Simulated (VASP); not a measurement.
# Partial densities of the band edges for 6 systems

PBEsol, partial densities of the band edges, VASP 6.6.1.

| System | Space group | Evenness of the valence-top density ((∫n)²/(V∫n²)) | Evenness of the conduction-bottom density ((∫n)²/(V∫n²)) |
|---|---|---|---|
| BN | F-43m | 0.266 | 0.573 |
| GaN | F-43m | 0.177 | 0.348 |
| ZnO | P6_3mc | 0.120 | 0.460 |
| Si | Fd-3m | 0.449 | 0.710 |
| CdSe | F-43m | 0.265 | 0.533 |
| PbSe | Fm-3m | 0.238 | 0.471 |

Limits: for CdSe, PbSe: spin-orbit coupling is left out, which changes bands, gaps and masses where heavy elements take part.

## Input for BN (F-43m)

INCAR.step1:
```
ALGO = Normal
EDIFF = 1E-6
ENCUT = 700
GGA = PS
ISMEAR = 0
ISYM = -1
KPAR = 2
LASPH = True
LCHARG = False
LREAL = False
LWAVE = True
NBANDS = 11
NELM = 120
PREC = Accurate
SIGMA = 0.02
```

INCAR.step2, as INCAR.step1 but for:
```
- KPAR = 2
- LWAVE = True
+ IBAND = 2 3 4
+ ISTART = 1
+ KPUSE = 1
+ LPARD = True
+ LWAVE = False
```

INCAR.step3, as INCAR.step2 but for:
```
- IBAND = 2 3 4
- KPUSE = 1
+ IBAND = 5
+ KPUSE = 37
```

INCAR.step4, as INCAR.step3 but for:
```
- IBAND = 5
- KPUSE = 37
+ EINT = 6.7513 7.2523
+ NBMOD = -2
```

INCAR.step5, as INCAR.step4 but for:
```
- EINT = 6.7513 7.2523
- NBMOD = -2
+ IBAND = 4 5
+ LSEPB = True
```

KPOINTS:
```
Automatic mesh
0
Gamma
  8 8 8
  0 0 0
```

POSCAR:
```
BN
1.0
    0.0000000000      1.8130010000      1.8130010000
    1.8130010000      0.0000000000      1.8130010000
    1.8130010000      1.8130010000      0.0000000000
N B
1 1
Direct
    0.2500000000      0.2500000000      0.2500000000
    0.0000000000      0.0000000000      0.0000000000
```

Commands (each step's output is kept before the next begins):
```
cat potpaw_PBE.64/N/POTCAR potpaw_PBE.64/B/POTCAR > POTCAR
cp INCAR.step1 INCAR
mpirun -np 2 vasp_std > vasp.out
cp INCAR.step2 INCAR
mpirun -np 1 vasp_std > vasp.out
mv PARCHG PARCHG.valence_top
cp INCAR.step3 INCAR
mpirun -np 1 vasp_std > vasp.out
mv PARCHG PARCHG.conduction_bottom
cp INCAR.step4 INCAR
mpirun -np 1 vasp_std > vasp.out
mv PARCHG PARCHG.top_0.5_eV_of_the_valence_band
cp INCAR.step5 INCAR
mpirun -np 1 vasp_std > vasp.out
```

Time and hardware: 6 timed runs behind this (inputs of 2 to 4 atoms) took 19 s to 2.8 min of wall time each (median 2.1 min), on 2 to 4 MPI ranks of various Intel Xeon processors. The hosts were shared, so the times are rough.
